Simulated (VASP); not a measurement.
# CaH2O2 (Portlandite) (P-3m1) in VASP: notebook, part 2 of 2

VASP 6.6.1. Earlier steps stand in the parts before.

**6. Equation of state, PBE, 11.39 Å³/atom (volume scaled by 1.04)**

File INCAR:

```
PREC = Accurate
ENCUT = 520
EDIFF = 1E-7
ISMEAR = -1
SIGMA = 0.05
LREAL = False
LASPH = True
NELM = 100
ALGO = Normal
ISIF = 2
LWAVE = False
LCHARG = False
GGA = PE
NBANDS = 20
```

File KPOINTS:

```
regular mesh
0
Gamma
  9 9 6
```

File POSCAR:

```
CaH2O2
1.0
    3.6362291003      0.0000000000      0.0000000000
   -1.8181145502      3.1490667749      0.0000000000
    0.0000000000      0.0000000000      4.9756258322
Ca O H
1 2 2
Direct
    0.0000000000      0.0000000000      0.0000000000
    0.6666666667      0.3333333333      0.2341000000
    0.3333333333      0.6666666667      0.7659000000
    0.6666666667      0.3333333333      0.4285000000
    0.3333333333      0.6666666667      0.5715000000
```

Potentials or basis: VASP PAW PBE potentials, release 64 (Ca_sv, O, H).

On the command line:

```
$ cat potpaw_PBE.64/Ca_sv/POTCAR potpaw_PBE.64/O/POTCAR potpaw_PBE.64/H/POTCAR > POTCAR
$ mpirun -np 1 vasp_std > vasp.out
```

Wall time 36 s (1 thread of AMD EPYC 9R45 (Zen 5), shared host); peak memory 0.19 GiB.

It converged, with:

| Item | Value |
| --- | --- |
| Free energy | -28.0639 eV |
| Pressure | -0.4 GPa |
| Largest force | 0.436 eV/Å |
| Band gap on the k mesh | 4.10 eV, direct |

Caveat: an odd mesh through Γ misses points on the zone boundary, where band edges often lie.

**7. Equation of state, PBE, 11.61 Å³/atom (volume scaled by 1.06)**

File INCAR:

```
PREC     = Accurate       # precision mode
ENCUT    = 520            # plane-wave cutoff, eV
EDIFF    = 1E-7           # SCF threshold, eV
ISMEAR   = -1             # smearing method
SIGMA    = 0.05           # smearing width, eV
LREAL    = False          # projectors in reciprocal space
LASPH    = True           # aspherical terms in the spheres
NELM     = 60             # most SCF steps
ALGO     = Normal         # electronic algorithm
ISIF     = 2              # what is computed and relaxed
LWAVE    = False          # write WAVECAR
LCHARG   = False          # write CHGCAR
GGA      = PE             # functional
NBANDS   = 20             # bands
```

File KPOINTS:

```
Automatic mesh
0
Gamma
  9 9 6
```

Changes to POSCAR since step 6:

```diff
@@ -2,5 +2,5 @@
 1.0
-    3.6362291003      0.0000000000      0.0000000000
-   -1.8181145502      3.1490667749      0.0000000000
-    0.0000000000      0.0000000000      4.9756258322
+    3.6593904197      0.0000000000      0.0000000000
+   -1.8296952098      3.1691250658      0.0000000000
+    0.0000000000      0.0000000000      5.0073185709
 Ca O H
```

On the command line:

```
$ cat potpaw_PBE.64/Ca_sv/POTCAR potpaw_PBE.64/O/POTCAR potpaw_PBE.64/H/POTCAR > POTCAR
$ mpirun -np 1 vasp_std > vasp.out
```

Wall time 43 s (1 thread of AMD EPYC 9R45 (Zen 5), shared host); peak memory 0.19 GiB.

The run converged. Its results:

```
Free energy            : -28.0572 eV
Pressure               : -2.0 GPa
Largest force          : 0.231 eV/Å
Band gap on the k mesh : 4.03 eV, direct
```

Caveat: an odd mesh through Γ misses points on the zone boundary, where band edges often lie.

**8. Equation of state, PBE**

No new run: the results of the series are fitted here.

Results:

| Property | Result |
| --- | --- |
| Equilibrium volume | 11.37 Å³/atom |
| Bulk modulus at fixed shape and positions | 85 GPa |
| Pressure derivative of the bulk modulus | 4.0 |

Energy against volume, from the lowest point:
| volume (Å³/atom) | energy (meV/atom) |
| --- | --- |
| 10.299 | 31.66 |
| 10.518 | 19.34 |
| 10.738 | 10.30 |
| 10.957 | 4.26 |
| 11.176 | 0.90 |
| 11.395 | 0.00 |
| 11.614 | 1.33 |

Caveat: the cell was scaled at fixed shape and fractional positions, which overstates the stiffness of a crystal with free parameters, most of all of layers and chains.

**9. Equation of state, PBEsol, 10.30 Å³/atom (volume scaled by 0.94)**

File INCAR:

```
  PREC = Accurate
  ENCUT = 520
  EDIFF = 1E-7
  ISMEAR = -1
  SIGMA = 0.05
  LREAL = F
  LASPH = T
  NELM = 80
  ALGO = Normal
  ISIF = 2
  LWAVE = F
  LCHARG = F
  GGA = PS
  NBANDS = 20
  KPAR = 2
```

KPOINTS is that of step 7.

Changes to POSCAR since step 7:

```diff
@@ -2,5 +2,5 @@
 1.0
-    3.6593904197      0.0000000000      0.0000000000
-   -1.8296952098      3.1691250658      0.0000000000
-    0.0000000000      0.0000000000      5.0073185709
+    3.5157345442      0.0000000000      0.0000000000
+   -1.7578672721      3.0447154282      0.0000000000
+    0.0000000000      0.0000000000      4.8107473799
 Ca O H
```

Potentials or basis: VASP PAW PBE potentials, release 64 (Ca_sv, O, H).

On the command line:

```
$ cat potpaw_PBE.64/Ca_sv/POTCAR potpaw_PBE.64/O/POTCAR potpaw_PBE.64/H/POTCAR > POTCAR
$ mpirun -np 2 vasp_std > vasp.out
```

It took 28 s on 2 MPI ranks of Intel Xeon Platinum 8259CL at 2.50GHz (Skylake/Cascade Lake), shared host; peak memory 0.2 GiB.

It converged, with:

| Property | Result |
| --- | --- |
| Free energy | -28.6340 eV |
| Pressure | 7.2 GPa |
| Largest force | 2.345 eV/Å |
| Band gap on the k mesh | 4.31 eV, direct |

Caveat: the PAW data sets were made with another functional, which shifts forces and pressure a little; an odd mesh through Γ misses points on the zone boundary, where band edges often lie.

**10. Equation of state, PBEsol, 10.52 Å³/atom (volume scaled by 0.96)**

INCAR is that of step 9.

KPOINTS is that of step 9.

Changes to POSCAR since step 9:

```diff
@@ -2,5 +2,5 @@
 1.0
-    3.5157345442      0.0000000000      0.0000000000
-   -1.7578672721      3.0447154282      0.0000000000
-    0.0000000000      0.0000000000      4.8107473799
+    3.5404940539      0.0000000000      0.0000000000
+   -1.7702470270      3.0661577927      0.0000000000
+    0.0000000000      0.0000000000      4.8446269988
 Ca O H
```

On the command line:

```
$ cat potpaw_PBE.64/Ca_sv/POTCAR potpaw_PBE.64/O/POTCAR potpaw_PBE.64/H/POTCAR > POTCAR
$ mpirun -np 2 vasp_std > vasp.out
```

Wall time 28 s (2 MPI ranks of Intel Xeon Platinum 8259CL at 2.50GHz (Skylake/Cascade Lake), shared host); peak memory 0.2 GiB.

The run converged. Its results:

```
Free energy            : -28.6766 eV
Pressure               : 4.8 GPa
Largest force          : 1.929 eV/Å
Band gap on the k mesh : 4.23 eV, direct
```

Caveat: the PAW data sets were made with another functional, which shifts forces and pressure a little; an odd mesh through Γ misses points on the zone boundary, where band edges often lie.

**11. Equation of state, PBEsol, 10.74 Å³/atom (volume scaled by 0.98)**

INCAR is that of step 10.

KPOINTS is that of step 10.

Changes to POSCAR since step 10:

```diff
@@ -2,5 +2,5 @@
 1.0
-    3.5404940539      0.0000000000      0.0000000000
-   -1.7702470270      3.0661577927      0.0000000000
-    0.0000000000      0.0000000000      4.8446269988
+    3.5649120259      0.0000000000      0.0000000000
+   -1.7824560129      3.0873043767      0.0000000000
+    0.0000000000      0.0000000000      4.8780392753
 Ca O H
```

On the command line:

```
$ cat potpaw_PBE.64/Ca_sv/POTCAR potpaw_PBE.64/O/POTCAR potpaw_PBE.64/H/POTCAR > POTCAR
$ mpirun -np 2 vasp_std > vasp.out
```

Run time: 30 s. Hardware: 2 MPI ranks of Intel Xeon Platinum 8259CL at 2.50GHz (Skylake/Cascade Lake), shared host; peak memory 0.2 GiB.

Results (log left out):

```yaml
Free_energy: -28.7036 eV
Pressure: 2.6 GPa
Largest_force: 1.537 eV/Å
Band_gap_on_the_k_mesh: 4.15 eV, direct
```

Caveat: the PAW data sets were made with another functional, which shifts forces and pressure a little; an odd mesh through Γ misses points on the zone boundary, where band edges often lie.

**12. Equation of state, PBEsol, 11.18 Å³/atom (volume scaled by 1.02)**

INCAR is that of step 11.

KPOINTS is that of step 11.

Changes to POSCAR since step 11:

```diff
@@ -2,5 +2,5 @@
 1.0
-    3.5649120259      0.0000000000      0.0000000000
-   -1.7824560129      3.0873043767      0.0000000000
-    0.0000000000      0.0000000000      4.8780392753
+    3.6127689046      0.0000000000      0.0000000000
+   -1.8063844523      3.1287496494      0.0000000000
+    0.0000000000      0.0000000000      4.9435241266
 Ca O H
```

Potentials or basis: VASP PAW PBE potentials, release 64 (Ca_sv, O, H).

On the command line:

```
$ cat potpaw_PBE.64/Ca_sv/POTCAR potpaw_PBE.64/O/POTCAR potpaw_PBE.64/H/POTCAR > POTCAR
$ mpirun -np 2 vasp_std > vasp.out
```

Wall time 35 s (2 MPI ranks of Intel Xeon Platinum 8259CL at 2.50GHz (Skylake/Cascade Lake), shared host); peak memory 0.21 GiB.

It converged, with:

```yaml
Free_energy: -28.7164 eV
Pressure: -1.1 GPa
Largest_force: 0.974 eV/Å
Band_gap_on_the_k_mesh: 4.00 eV, direct
```

Caveat: the PAW data sets were made with another functional, which shifts forces and pressure a little; an odd mesh through Γ misses points on the zone boundary, where band edges often lie.

**13. Equation of state, PBEsol, 11.39 Å³/atom (volume scaled by 1.04)**

INCAR is that of step 12.

KPOINTS is that of step 12.

Changes to POSCAR since step 12:

```diff
@@ -2,5 +2,5 @@
 1.0
-    3.6127689046      0.0000000000      0.0000000000
-   -1.8063844523      3.1287496494      0.0000000000
-    0.0000000000      0.0000000000      4.9435241266
+    3.6362291003      0.0000000000      0.0000000000
+   -1.8181145502      3.1490667749      0.0000000000
+    0.0000000000      0.0000000000      4.9756258322
 Ca O H
```

On the command line:

```
$ cat potpaw_PBE.64/Ca_sv/POTCAR potpaw_PBE.64/O/POTCAR potpaw_PBE.64/H/POTCAR > POTCAR
$ mpirun -np 2 vasp_std > vasp.out
```

Run time: 36 s. Hardware: 2 MPI ranks of Intel Xeon Platinum 8259CL at 2.50GHz (Skylake/Cascade Lake), shared host; peak memory 0.21 GiB.

Results (log left out):

| Item | Value |
| --- | --- |
| Free energy | -28.7049 eV |
| Pressure | -2.7 GPa |
| Largest force | 0.748 eV/Å |
| Band gap on the k mesh | 3.93 eV, direct |

Caveat: the PAW data sets were made with another functional, which shifts forces and pressure a little; an odd mesh through Γ misses points on the zone boundary, where band edges often lie.

**14. Equation of state, PBEsol, 11.61 Å³/atom (volume scaled by 1.06)**

INCAR is that of step 13.

KPOINTS is that of step 13.

Changes to POSCAR since step 13:

```diff
@@ -2,5 +2,5 @@
 1.0
-    3.6362291003      0.0000000000      0.0000000000
-   -1.8181145502      3.1490667749      0.0000000000
-    0.0000000000      0.0000000000      4.9756258322
+    3.6593904197      0.0000000000      0.0000000000
+   -1.8296952098      3.1691250658      0.0000000000
+    0.0000000000      0.0000000000      5.0073185709
 Ca O H
```

On the command line:

```
$ cat potpaw_PBE.64/Ca_sv/POTCAR potpaw_PBE.64/O/POTCAR potpaw_PBE.64/H/POTCAR > POTCAR
$ mpirun -np 2 vasp_std > vasp.out
```

Run time: 35 s. Hardware: 2 MPI ranks of Intel Xeon Platinum 8259CL at 2.50GHz (Skylake/Cascade Lake), shared host; peak memory 0.21 GiB.

It converged, with:

| Item | Value |
| --- | --- |
| Free energy | -28.6829 eV |
| Pressure | -4.2 GPa |
| Largest force | 0.533 eV/Å |
| Band gap on the k mesh | 3.86 eV, direct |

Caveat: the PAW data sets were made with another functional, which shifts forces and pressure a little; an odd mesh through Γ misses points on the zone boundary, where band edges often lie.

**15. Equation of state, PBEsol**

Potentials or basis: VASP PAW PBE potentials, release 64 (Ca_sv, O, H).

This step only gathers the single runs of the series.

Results:

```
Equilibrium volume                        : 11.07 Å³/atom
Bulk modulus at fixed shape and positions : 90 GPa
Pressure derivative of the bulk modulus   : 4.0
```

Energy against volume, from the lowest point:
| volume (Å³/atom) | energy (meV/atom) |
| --- | --- |
| 10.299 | 16.49 |
| 10.518 | 7.97 |
| 10.738 | 2.57 |
| 10.957 | 0.01 |
| 11.176 | 0.00 |
| 11.395 | 2.31 |
| 11.614 | 6.72 |

Caveat: the cell was scaled at fixed shape and fractional positions, which overstates the stiffness of a crystal with free parameters, most of all of layers and chains; the PAW data sets were made with another functional, which shifts forces and pressure a little.
